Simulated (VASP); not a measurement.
# Find the fault: C, energy and pressure at two fixed cells

C, R-3m (no. 166), 2 atoms in the cell. rev-vdW-DF2; PAW potentials C (PBE set).

The run ends normally, but its results are wrong: pressure 7.38 in place of 1.58 GPa; gap on the mesh 3.849 in place of 3.680 eV; energy difference -25.0 in place of -18.8 meV/atom.

The input:

INCAR:
```
SYSTEM = C
PREC = Accurate
ENCUT = 520
EDIFF = 1E-7
ISMEAR = 0
SIGMA = 0.02
LREAL = .FALSE.
LASPH = .TRUE.
GGA_COMPAT = .FALSE.
ALGO = Normal
NELM = 150
ISIF = 2
LWAVE = .FALSE.
LCHARG = .FALSE.
GGA = MK
PARAM1 = 0.1234568
PARAM2 = 0.7114
ZAB_VDW = -1.8867
AGGAC = 0.0
NBANDS = 11
KPAR = 4
```

KPOINTS:
```
Automatic mesh
0
Gamma
  8 8 8
  0 0 0
```

POSCAR.step1:
```
C
1.0
    0.0000000000      1.8010282771      1.8010282771
    1.8010282771      0.0000000000      1.8010282771
    1.8010282771      1.8010282771      0.0000000000
C
2
Direct
    0.7500000000      0.7500000000      0.7500000000
    0.5000000000      0.5000000000      0.5000000000
```

POSCAR.step2:
```
C
1.0
    0.0000000000      1.7833700000      1.7833700000
    1.7833700000      0.0000000000      1.7833700000
    1.7833700000      1.7833700000      0.0000000000
C
2
Direct
    0.7500000000      0.7500000000      0.7500000000
    0.5080935300      0.5080935300      0.5080935300
```

Commands (each step's output is kept before the next begins):
```
cat potpaw_PBE.64/C/POTCAR > POTCAR
cp POSCAR.step1 POSCAR
mpirun -np 4 vasp_std > vasp.out
rm WAVECAR CHG
cp POSCAR.step2 POSCAR
mpirun -np 4 vasp_std > vasp.out
```

## Answer

Cause: nonlocal term not switched on.

Changes that mend it:
```
(all steps)
+ LUSE_VDW = True
```

The working inputs serve as the yardstick here. Their own meshes and cutoffs needn't be converged.

Run times: 3 timed runs behind this (inputs of 2 atoms) took 3.5 s to 8.3 min of wall time each, on 4 MPI ranks of AMD EPYC 7R13 (Zen 3). Of these: rev-vdW-DF2 relaxation, 8.3 min. The hosts were shared, so the times are rough.
